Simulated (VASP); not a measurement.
# AlP: G0W0 in imaginary time on PBE

AlP, F-43m (no. 216), 2 atoms in the cell. PBE, GW; PAW potentials P_GW, Al_GW (PBE set).

GW scheme: G0W0 low-scaling; Iterations: 1; Orbital cutoff (eV): 300; Response cutoff (eV): 100; Empty bands, in units of the plane waves under the response cutoff: 1; Frequency points: 12.

## Input

INCAR.step1:
```
ALGO = Normal
EDIFF = 1E-8
ENCUT = 300
GGA = PE
ISMEAR = 0
LASPH = True
LCHARG = False
LREAL = False
LWAVE = True
NELM = 150
PREC = Accurate
SIGMA = 0.05
```

INCAR.step2, as INCAR.step1 but for:
```
- ALGO = Normal
- NELM = 150
+ ALGO = Exact
+ ISTART = 1
+ LOPTICS = True
+ NBANDS = 92
+ NELM = 1
```

INCAR.step3:
```
ALGO = G0W0R
ENCUT = 300
ENCUTGW = 100
GGA = PE
ISMEAR = 0
ISTART = 1
LASPH = True
LCHARG = False
LFOCKSTD = True
LREAL = False
LWAVE = False
MAXMEM = 1800
NBANDS = 92
NBANDSGW = 8
NOMEGA = 12
PREC = Accurate
PRECFOCK = Fast
SIGMA = 0.05
```

KPOINTS:
```
k-points
0
Gamma
  2 2 2
```

POSCAR:
```
AlP
1.0
    0.0000000000      2.7255000000      2.7255000000
    2.7255000000      0.0000000000      2.7255000000
    2.7255000000      2.7255000000      0.0000000000
P Al
1 1
Direct
    0.7500000000      0.7500000000      0.7500000000
    0.0000000000      0.0000000000      0.0000000000
```

Commands (each step's output is kept before the next begins):
```
cat potpaw_PBE.64/P_GW/POTCAR potpaw_PBE.64/Al_GW/POTCAR > POTCAR
cp INCAR.step1 INCAR
mpirun -np 4 vasp_std > vasp.out
cp INCAR.step2 INCAR
mpirun -np 4 vasp_std > vasp.out
cp INCAR.step3 INCAR
mpirun -np 4 vasp_std > vasp.out
```

## Result

- Quasiparticle gap on the mesh (eV): 1.86
- Gap of the starting point on the mesh (eV): 1.37
- Quasiparticle gap at the zone centre (eV): 4.16
- Starting gap at the zone centre (eV): 3.31
- Correction of the gap between the band edges on the mesh (eV): 0.49
- Shift of the valence top (eV): -0.57
- Shift of the conduction bottom (eV): -0.09
- Z of the valence top at the zone centre: 0.76

Levels near the gap:

| k point | band | start (eV) | quasiparticle (eV) |
|---|---|---|---|
| 0 0 0 | 1 | -7.32 | -7.95 |
| 0 0 0 | 2 | 4.27 | 3.69 |
| 0 0 0 | 3 | 4.27 | 3.69 |
| 0 0 0 | 4 | 4.27 | 3.69 |
| 0 0 0 | 5 | 7.57 | 7.85 |
| 0 0 0 | 6 | 8.61 | 8.88 |
| 0 0 0 | 7 | 8.61 | 8.88 |
| 0 0 0 | 8 | 8.61 | 8.88 |
| 0.5 0.5 0 | 1 | -4.86 | -5.35 |
| 0.5 0.5 0 | 2 | -1.22 | -2.00 |
| 0.5 0.5 0 | 3 | 2.07 | 1.38 |
| 0.5 0.5 0 | 4 | 2.07 | 1.38 |
| 0.5 0.5 0 | 5 | 5.64 | 5.55 |
| 0.5 0.5 0 | 6 | 6.55 | 6.66 |
| 0.5 0.5 0 | 7 | 15.24 | 15.48 |
| 0.5 0.5 0 | 8 | 15.24 | 15.48 |

Limits: the gaps are those between levels on the mesh, so a band edge that lies off it isn't seen; a mesh this coarse also leaves the screening, and with it the correction, short of converged.

VASP 6.6.1 took 32 s on 4 cores (AMD EPYC 7R43 (Zen 3)), a shared host.
